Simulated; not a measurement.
Crystal: BaZn2As2.

```xyz
5
Lattice="-2.0538 2.0538 6.8110 2.0538 -2.0538 6.8110 2.0538 2.0538 -6.8110" Properties=species:S:1:pos:R:3 pbc="T T T"
Ba    0.0000    0.0000    0.0000
As    0.0000    0.0000    4.9228
As    0.0000    0.0000    8.6991
Zn    2.0538    0.0000    3.4055
Zn    0.0000    2.0538    3.4055
```

The cell is a database's computed one.

```yaml
Program: an electronic-structure code
Task: single point
Functional: PBE
Potentials_or_basis: built-in PAW
Cutoff: "420 eV (not typed: the program's choice for these potentials)"
k_mesh: 9 × 9 × 9
Occupations: fermi-dirac, width 0.05 eV
Spin: no spin polarisation
```

On this cell: pressure 1.7 GPa; largest force 0.388 eV/Å; band gap on the k mesh none (metal or under the smearing width).

The same run follows on a disturbed copy (atoms moved at random, drawn with an rms of 0.05 Å):

```
CELL_PARAMETERS angstrom
-2.05379 2.05379 6.81097
2.05379 -2.05379 6.81097
2.05379 2.05379 -6.81097
ATOMIC_POSITIONS crystal
Ba 0.98889 0.99428 0.98221
As 0.35387 0.36101 0.99813
As 0.63807 0.63742 0.00132
Zn 0.26207 0.74884 0.50167
Zn 0.75199 0.25863 0.50691
```

Question: What changes?

Answer: The energy (extrapolated to zero smearing) moves by +10.2 meV/atom; pressure 2.0 GPa; largest force 0.925 eV/Å; band gap on the k mesh none (metal or under the smearing width).

Forces on the atoms (eV/Å):
```
Ba   0.036  0.052  0.135
As  -0.185  0.043  0.905
As   0.061  0.014 -0.113
Zn   0.225 -0.077 -0.541
Zn  -0.137 -0.032 -0.386
```

Stress tensor (GPa, compression positive):
```
 2.25  0.02 -0.44
 0.02  2.06 -0.02
-0.44 -0.02  1.70
```

Cost: of two timed runs behind this (PBE single point; inputs of 5 atoms), the shorter needed 7.3 s of wall time and the longer 55 s, on 2 threads of Intel Xeon Platinum 8581C (Emerald Rapids). Launch command: `dft run input.yaml --threads 2 --pin off --max-ram 5120MiB --backend cpu --events-out ev --progress --plain --runs-dir out`. The hosts were shared, so the times are rough. The program was a development build.
